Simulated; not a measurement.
## Sr: other elements on the same sites

Computed with DFT PBEsol, scalar-relativistic, plane waves, PAW. Run with 420 eV cutoff, 12×12×12 k-mesh, Gaussian smearing of 0.10 eV, no spin polarisation.

Starting point, cell and atoms relaxed:

```
Sr
1.0
     0.00000    2.95792    2.95792
     2.95792    0.00000    2.95792
     2.95792    2.95792    0.00000
Sr
1
Cartesian
  0.0000 0.0000 0.0000
```

Each substitution replaces an element on all its sites; cell and atoms are then relaxed within the symmetry of the start. The crystals needn't be the stable forms of their compositions. Lengths are those of the primitive cell. Mesh and smearing follow each crystal's size and gap, and collinear spin was kept, from parallel moments, in Co alone; the others ran without spin polarisation.

Energies of formation count from the elements' standard states in the same functional (gases as molecules, bromine and mercury as crystals, carbon as graphite, phosphorus as black phosphorus), at zero temperature and without zero-point motion.

| formula | V (Å³/atom) | a (Å) | b (Å) | c (Å) | gap (eV) | space group | ΔH_f (eV/atom) | moment (μB/cell) |
| --- | --- | --- | --- | --- | --- | --- | --- | --- |
| Sr | 51.76 | 4.183 | 4.183 | 4.183 | metal | Fm-3m (225) | 0.000 | 0.00 |

After Sr→Ca, what comes out?

Ca: the volume per atom goes down by 11.20 Å³ to 40.56 Å³ (-21.6 %), it is a metal, the formation energy is 0.001 eV/atom against 0.000 before, space group Fm-3m (225).

What does Sr→Cd do to the volume, the gap and the stability?

Cd: the volume per atom drops by 30.76 Å³ to 21.00 Å³ (-59.4 %), it is a metal, the formation energy is 0.016 eV/atom against 0.000 before, space group Fm-3m (225).

After Sr→Rb, what comes out?

Rb: the volume per atom goes up by 34.63 Å³ to 86.39 Å³ (+66.9 %), it is a metal, the formation energy is 0.000 eV/atom against 0.000 before, space group Fm-3m (225).

What does Sr→Co do to the volume, the gap and the stability?

Co: the volume per atom drops by 41.33 Å³ to 10.43 Å³ (-79.9 %), it is a metal, the formation energy is 0.020 eV/atom against 0.000 before, space group Fm-3m (225), moment 1.62 μB a cell.

Predict the relaxed crystal after Sr→Zn.

Zn: the volume per atom falls by 37.63 Å³ to 14.13 Å³ (-72.7 %), it is a metal, the formation energy is 0.025 eV/atom against 0.000 before, space group Fm-3m (225).

What does Sr→Mn do to the volume, the gap and the stability?

Mn: the volume per atom drops by 41.41 Å³ to 10.35 Å³ (-80.0 %), it is a metal, the formation energy is 0.087 eV/atom against 0.000 before, space group Fm-3m (225).

Time and hardware: 14 of the runs behind this needed 0.71 to 70 s of wall time each (median 2.8 s), on 1 to 8 threads of AMD EPYC 9R45 (Zen 5) or Arm Neoverse V1 (where recorded). Some hosts were shared, and the program was a development build.
